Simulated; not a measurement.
Starting structure of a cell relaxation (symmetry kept):

```cif
data_structure
_symmetry_space_group_name_H-M 'P 1'
_symmetry_Int_Tables_number 1
_cell_length_a 4.7608
_cell_length_b 4.7608
_cell_length_c 4.7608
_cell_angle_alpha 60.000
_cell_angle_beta 60.000
_cell_angle_gamma 60.000
_cell_volume 76.30
loop_
_atom_site_label
_atom_site_type_symbol
_atom_site_fract_x
_atom_site_fract_y
_atom_site_fract_z
_atom_site_occupancy
Li1 Li 0.25000 0.25000 0.25000 1
Li2 Li 0.00000 0.00000 0.00000 1
Cd1 Cd 0.75000 0.75000 0.75000 1
Cd2 Cd 0.50000 0.50000 0.50000 1
```

Method: DFT PBE+D3(BJ), scalar-relativistic, plane waves, PAW.

Settings: cutoff 420 eV, Γ-centred mesh 12×12×12 on the computed 4-atom cell, Gaussian smearing of 0.10 eV; no spin polarisation.

What does it relax to?

The volume goes down by 1.38 Å³/atom to 17.69 Å³/atom, and the energy falls by 12.5 meV/atom. Final structure:
```cif
data_structure
_symmetry_space_group_name_H-M 'Fd-3m:1'
_symmetry_Int_Tables_number 227
_cell_length_a 6.5662
_cell_length_b 6.5662
_cell_length_c 6.5662
_cell_angle_alpha 90.000
_cell_angle_beta 90.000
_cell_angle_gamma 90.000
_cell_volume 283.10
loop_
_atom_site_label
_atom_site_type_symbol
_atom_site_symmetry_multiplicity
_atom_site_Wyckoff_symbol
_atom_site_fract_x
_atom_site_fract_y
_atom_site_fract_z
_atom_site_occupancy
Li1 Li 8 b 0.25000 0.75000 0.25000 1
Cd1 Cd 8 a 0.25000 0.25000 0.25000 1
```

Cost: 1 run of about 1.1 core-minutes, on Intel Xeon Platinum 8259CL (Skylake/Cascade Lake) (shared hosts).